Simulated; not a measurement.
# SiO2 (Cristobalite) (P4_12_12): band structure with PBE

Aim: the band structure of SiO2 (Cristobalite) with PBE.

Program: an electronic-structure code. These are calculated values, not measurements. Logs are shortened: lines on timing, memory, paths and dates and some standing lists are left out, and cuts for length are marked.

### Step 1. The structure

Symmetry: P4_12_12, No. 92, tetragonal system. Conventional cell: a = 4.982 Å, b = 4.982 Å, c = 6.963 Å, α = 90.00°, β = 90.00°, γ = 90.00°. Si (site symmetry 2) has 4 O at 1.60 to 1.61 Å as nearest neighbours. O (site symmetry 1) is surrounded by 2 Si at 1.60 to 1.61 Å.

### Step 2. Band structure, PBE

Input file input.yaml:

```yaml
crystal:
  lattice:
    - [4.982, 0.0, 0.0]
    - [0.0, 4.982, 0.0]
    - [0.0, 0.0, 6.963]
  atoms:
    - { symbol: Si, position: [0.79897, 0.20103, 0.75] }
    - { symbol: Si, position: [0.70103, 0.70103, 0.5] }
    - { symbol: Si, position: [0.20103, 0.79897, 0.25] }
    - { symbol: Si, position: [0.29897, 0.29897, 0.0] }
    - { symbol: O, position: [0.10347, 0.23989, 0.82187] }
    - { symbol: O, position: [0.26011, 0.60347, 0.07187] }
    - { symbol: O, position: [0.89653, 0.76011, 0.32187] }
    - { symbol: O, position: [0.73989, 0.39653, 0.57187] }
    - { symbol: O, position: [0.60347, 0.26011, 0.92813] }
    - { symbol: O, position: [0.76011, 0.89653, 0.67813] }
    - { symbol: O, position: [0.39653, 0.73989, 0.42813] }
    - { symbol: O, position: [0.23989, 0.10347, 0.17813] }
hamiltonian:
  xc: pbe
  pseudopotentials: { kind: paw }
kpoints:
  mp_grid: { grid: [5, 5, 3] }
  band_path:
    path:
      - [[0.0, 0.0, 0.0], [0.0, 0.5, 0.0], [0.5, 0.5, 0.0], [0.0, 0.0, 0.0], [0.0, 0.0, 0.5], [0.0, 0.5, 0.5], [0.5, 0.5, 0.5], [0.0, 0.0, 0.5]]
      - [[0.0, 0.5, 0.0], [0.0, 0.5, 0.5]]
      - [[0.5, 0.5, 0.0], [0.5, 0.5, 0.5]]
    npoints: 10
scf:
  occupations: { method: fermi_dirac, width: 0.05 }
  n_extra_bands: 30
output:
  forces: true
  stress: true
  eigenvalues: true
  fatbands: false
  write_density: true
  write_potential: true
  elf: true
  volumetric_format: npy
```

Potentials or basis: built-in PAW.

Command:

```console
dft run input.yaml --threads 4 --pin off --max-ram 11264MiB --backend cpu --events-out ev --progress --plain --runs-dir out
```

The program printed:

```text
Warning: RAYON_NUM_THREADS=4 ignored (pool sized by the plan → 4); use --threads N
scf.n_extra_bands = 30 over 32 filled bands (N_el = 64.0): the run solves 62 bands
Engine: dft, aarch64-unknown-linux-gnu
Pseudopotentials: kind: paw
Pseudopotential: Si, paw, valence charge 4, recommended cutoff 420 eV (normal), Si.paw
Pseudopotential: O, paw, valence charge 6, recommended cutoff 420 eV (normal), O.paw
Functional definition: PBE
  parameter kappa = 0.804
  parameter beta = 0.06672455060314922
  exchange = pbe_x(kappa = kappa, mu = beta*pi^2/3)
  correlation = pbe_c(beta = beta)
Crystal: 12 atoms, lattice volume = 172.824 Å³
Basis set: ecut = 420 eV, 3387 PW (Γ), exchange–correlation on 72×72×96 points (8 copies of the dense FFT grid, shifted against one another)
Bands: 62, of which v1, the nominal top of the filled ones, is band 32 counted from 1 (31 counted from 0)
Symmetry: 8 space group operations
Space group: P41212 (ITA 92), of the structure as read, at distance tolerance 5.6e-5 Å
k-points: 12 of 75 (time reversal used)
Non-local potential: Si, projectors of the file, l = 0: 2, l = 1: 2, l = 2: 2
Non-local potential: O, projectors of the file, l = 0: 2, l = 1: 2, l = 2: 1
PAW form: soft (Blöchl's): semilocal exchange-correlation on the pseudo side does not see the compensation charge
PAW one-centre angular grid: Si, 110 points (default); XC on 64 Gauss nodes
PAW one-centre angular grid: O, 110 points (default); XC on 64 Gauss nodes
Initial density: superposition of atomic densities (neutral atoms: chi_scale 0, normalization atom), corrected by the library's trained network
Initial wavefunctions: pseudopotential atomic-orbital guess
Functional: x = pbe(κ = 0.804, μ = 0.2195149727645171), c = pbe(β = 0.06672455060314922)
SCF iter   1: F=—  HF=-7096.244526 eV  |F-HF|=—  |Δ(HF+E_count)|=         —  Δρ=9.98e-4  dr2=4.56e-4  ethr=1.77e-3  ⟨swp⟩=6.0  Hψ=3734  notcnv=0  defer=174
preconditioner: auto → Resta (q_TF=auto, 2.312 Å⁻¹)  ε∞=2.3  [insulator: Δε(μ)=5.756 eV  Ē_g=19.738 eV  σ=0.050 eV  W_gap=1.00  n_scr=36 (ndim 8)  ℏωp=22.6 eV  f_vac=0.232  D(μ)=0.00/eV (n_scr^D=0)  ε∞_Penn≈2.3]
SCF iter   2: F=—  HF=-7096.248459 eV  |F-HF|=—  |Δ(HF+E_count)|=   3.93e-3  Δρ=5.14e-4  dr2=1.32e-4  ethr=7.13e-7  ⟨swp⟩=2.9  Hψ=1383  notcnv=0  defer=245
SCF iter   3: F=—  HF=-7096.249359 eV  |F-HF|=—  |Δ(HF+E_count)|=   8.99e-4  Δρ=1.48e-4  dr2=1.76e-5  ethr=2.06e-7  ⟨swp⟩=2.0  Hψ=850  notcnv=0  defer=245
SCF iter   4: F=—  HF=-7096.249936 eV  |F-HF|=—  |Δ(HF+E_count)|=   5.78e-4  Δρ=5.00e-5  dr2=1.92e-6  ethr=2.75e-8  ⟨swp⟩=2.0  Hψ=850  notcnv=0  defer=245
SCF iter   5: F=—  HF=-7096.249937 eV  |F-HF|=—  |Δ(HF+E_count)|=   4.14e-7  Δρ=2.35e-5  dr2=4.45e-7  ethr=3.00e-9  ⟨swp⟩=2.9  Hψ=936  notcnv=0  defer=245
SCF iter   6: F=-7096.249937 eV  HF=-7096.249937 eV  |F-HF|=4.64e-9  |Δ(HF+E_count)|=   4.88e-7  Δρ=1.89e-6  dr2=3.79e-9  ethr=1.56e-10  ⟨swp⟩=17.2  Hψ=6490  notcnv=0
SCF 1 converged in 6 iterations: F = -7096.249937 eV  dr2 = 3.79e-9
NSCF: frozen V_eff on 93 k-points
SCF converged after 6 iterations
Free energy (F): -7096.249937 eV
Harris-Foulkes:  -7096.249937 eV  (|F-HF|=4.64e-9)
Internal energy: -7096.249937 eV  (E = F + TS)
E sigma→0 (E₀):  -7096.249937 eV
Fermi energy:    4.250997 eV
--- Per-component energies (eV) ---
  E_band       = -357.987269
  E_kinetic    = 1614.944327
  E_local      = -4548.952992  (includes V_loc(G=0)·N_el)
  E_nonlocal   = 482.288431
  E_hartree    = 1675.482790
  E_xc         = -818.109975
  E_vxc        = -949.670846  (∫ρ·V_xc dr)
  E_paw        = -3326.093998  (= ΣΔE_a)
  E_vpaw       = -307.582219  (= ΣTr[D̂ρ^β])
  E_aug_tail   = 0.020893  (compensation charges beyond the density's cutoff)
  E_ewald      = -2175.829413
  E_smearing   = -0.000000  (= −TS)
  E_closure    = -0.000000  (closes the sum)
  Σ components = -7096.249937   (vs F -7096.249937, Δ=0.00e0)
--- Forces (eV/Å), atoms counted from 1 ---
  atom   1  Si     0.09951862    -0.09951862    -0.00000000
  atom   2  Si    -0.09951862    -0.09951862     0.00000000
  atom   3  Si    -0.09951862     0.09951862    -0.00000000
  atom   4  Si     0.09951862     0.09951862     0.00000000
  atom   5  O      0.09384787    -0.07896448    -0.39039300
  atom   6  O      0.07896448     0.09384787    -0.39039300
  atom   7  O     -0.09384787     0.07896448    -0.39039300
  atom   8  O     -0.07896448    -0.09384787    -0.39039300
  atom   9  O      0.09384787     0.07896448     0.39039300
  atom  10  O      0.07896448    -0.09384787     0.39039300
  atom  11  O     -0.09384787    -0.07896448     0.39039300
  atom  12  O     -0.07896448     0.09384787     0.39039300
  max |Σ_I F_I| component: 1.11e-16 eV/Å
--- Stress (GPa, compression-positive) ---
        6.076816       0.000000      -0.000000
        0.000000       6.076816      -0.000000
       -0.000000      -0.000000       6.724604
  P = ⅓ Tr σ = 6.2927 GPa (62.927 kbar)
--- Band table (eV; the first three rows and the last of 12) ---
  k-point 0: bands = ["-18.1396", "-17.2332", "-17.2332", "-16.0574", "-16.0061", "-16.0025", "-15.9899", "-15.9899", "-8.1928", "-6.0689", "-6.0689", "-4.4689", "-4.3454", "-4.3454", "-3.8530", "-3.6869", "-1.6283", "-1.6095", "-1.6095", "-1.0543", "-0.9668", "-0.6955", "-0.4765", "-0.4331", "-0.4331", "0.0353", "0.0353", "0.1483", "0.6890", "1.0758", "1.0758", "1.3476", "7.1089", "10.2291", "10.2291", "10.6380", "10.6380", "11.0594", "11.3794", "12.5370", "12.5370", "12.5378", "12.7742", "12.9012", "13.1906", "13.6488", "13.6488", "14.1220", "14.1220", "14.5754", "14.8558", "15.2680", "15.9471", "15.9471", "16.0090", "16.9802", "17.3424", "17.8480", "18.2524", "18.4801", "18.4801", "19.0245"]
  k-point 1: bands = ["-18.0276", "-17.7082", "-16.6953", "-16.2416", "-16.0029", "-15.9984", "-15.9956", "-15.9914", "-7.8823", "-7.0797", "-5.1704", "-4.6335", "-4.2782", "-4.1743", "-4.0226", "-3.8615", "-1.5599", "-1.5468", "-1.4003", "-1.0030", "-0.8623", "-0.6660", "-0.6506", "-0.5830", "-0.5047", "-0.4373", "0.3563", "0.6276", "0.7694", "0.7819", "0.9989", "1.1494", "7.7034", "9.0832", "10.5543", "10.9516", "11.0995", "11.1410", "11.2111", "12.0476", "12.1893", "12.3793", "12.7599", "12.9595", "13.3719", "13.4716", "13.7926", "13.8620", "14.3830", "14.8071", "15.0726", "15.1472", "15.4962", "16.1751", "16.6986", "16.8657", "17.7998", "17.8418", "17.9532", "18.2434", "18.6416", "18.7303"]
  k-point 2: bands = ["-18.0566", "-17.3183", "-17.1336", "-16.1350", "-16.0621", "-16.0270", "-16.0020", "-15.9908", "-7.9787", "-6.2800", "-5.8395", "-4.4515", "-4.3706", "-4.2723", "-3.8856", "-3.7150", "-1.8416", "-1.5394", "-1.4639", "-0.9815", "-0.9689", "-0.7428", "-0.6525", "-0.4333", "-0.3771", "-0.1428", "0.1713", "0.1847", "0.6227", "0.9385", "1.0381", "1.2274", "7.5232", "10.3302", "10.3475", "10.6656", "10.7024", "11.2416", "11.3783", "11.4325", "12.4469", "12.7004", "12.7439", "12.9145", "13.2400", "13.6840", "13.8544", "13.8694", "14.6077", "14.6349", "14.9661", "15.3024", "15.8289", "16.2565", "16.4437", "16.5552", "17.4901", "17.5412", "18.1071", "18.2602", "18.6770", "19.0703"]
  k-point 11: bands = ["-17.4659", "-17.3534", "-17.0399", "-16.9124", "-16.0685", "-16.0631", "-16.0598", "-16.0560", "-6.6335", "-6.4119", "-5.7547", "-5.5568", "-3.8371", "-3.8107", "-3.7547", "-3.7173", "-1.8076", "-1.6989", "-1.4835", "-1.3889", "-1.1751", "-1.0104", "-0.7524", "-0.6060", "-0.2004", "-0.0970", "0.0800", "0.1527", "0.4672", "0.6419", "0.8856", "0.9162", "9.8752", "10.3098", "10.5333", "10.6787", "11.1354", "11.3256", "11.3975", "11.4843", "11.7093", "11.8789", "12.3066", "12.4795", "13.6150", "13.7558", "14.3136", "14.3879", "14.5157", "14.5921", "15.0952", "15.1102", "15.8232", "15.8704", "16.9293", "17.0338", "17.1518", "17.7918", "17.8957", "18.0466", "19.2165", "19.2922"]
```

Run time: 25 s. Hardware: 4 threads of Arm Neoverse V1, shared host; peak memory 0.86 GiB.

Results:

```yaml
Free_energy: -7096.2499 eV
Pressure: 6.3 GPa
Largest_force: 0.409 eV/Å
Band_gap_on_the_k_mesh: 5.76 eV, direct
Band_gap_along_the_path: 5.76 eV, direct
```

Forces in eV/Å, atoms in the order of the input:
```
Si   0.100 -0.100  0.000
Si  -0.100 -0.100  0.000
Si  -0.100  0.100  0.000
Si   0.100  0.100  0.000
O    0.094 -0.079 -0.390
O    0.079  0.094 -0.390
O   -0.094  0.079 -0.390
O   -0.079 -0.094 -0.390
O    0.094  0.079  0.390
O    0.079 -0.094  0.390
O   -0.094 -0.079  0.390
O   -0.079  0.094  0.390
```

Stress tensor (GPa, compression positive):
```
6.08 0.00 0.00
0.00 6.08 0.00
0.00 0.00 6.72
```

Levels at the corners of the path, in eV from the valence-band top:
```
point  band 28  band 29  band 30  band 31  band 32  band 33  band 34  band 35  band 36  band 37
    Γ    -1.20    -0.66    -0.27    -0.27     0.00     5.76     8.88     8.88     9.29     9.29
    X    -1.02    -0.65    -0.65    -0.47    -0.47     7.80     7.80     9.33     9.33     9.83
    M    -1.33    -0.60    -0.60    -0.55    -0.55     8.78     8.78     8.91     8.91     9.92
    Γ    -1.20    -0.66    -0.27    -0.27     0.00     5.76     8.88     8.88     9.29     9.29
    Z    -0.79    -0.51    -0.51    -0.39    -0.39     7.00     7.00     9.52     9.52     9.70
    R    -0.99    -0.94    -0.94    -0.17    -0.17     8.14     8.14     8.97     8.97     9.34
    A    -1.35    -0.63    -0.63    -0.63    -0.63     9.29     9.29     9.29     9.29     9.88
    Z    -0.79    -0.51    -0.51    -0.39    -0.39     7.00     7.00     9.52     9.52     9.70
    X    -1.02    -0.65    -0.65    -0.47    -0.47     7.80     7.80     9.33     9.33     9.83
    R    -0.99    -0.94    -0.94    -0.17    -0.17     8.14     8.14     8.97     8.97     9.34
    M    -1.33    -0.60    -0.60    -0.55    -0.55     8.78     8.78     8.91     8.91     9.92
    A    -1.35    -0.63    -0.63    -0.63    -0.63     9.29     9.29     9.29     9.29     9.88
```

Caveat: the pressure holds a Pulay correction of +0.5 GPa for the finite cutoff; the cell was measured hot, at 340 K. As with any semilocal functional, this PBE gap is likely too small.
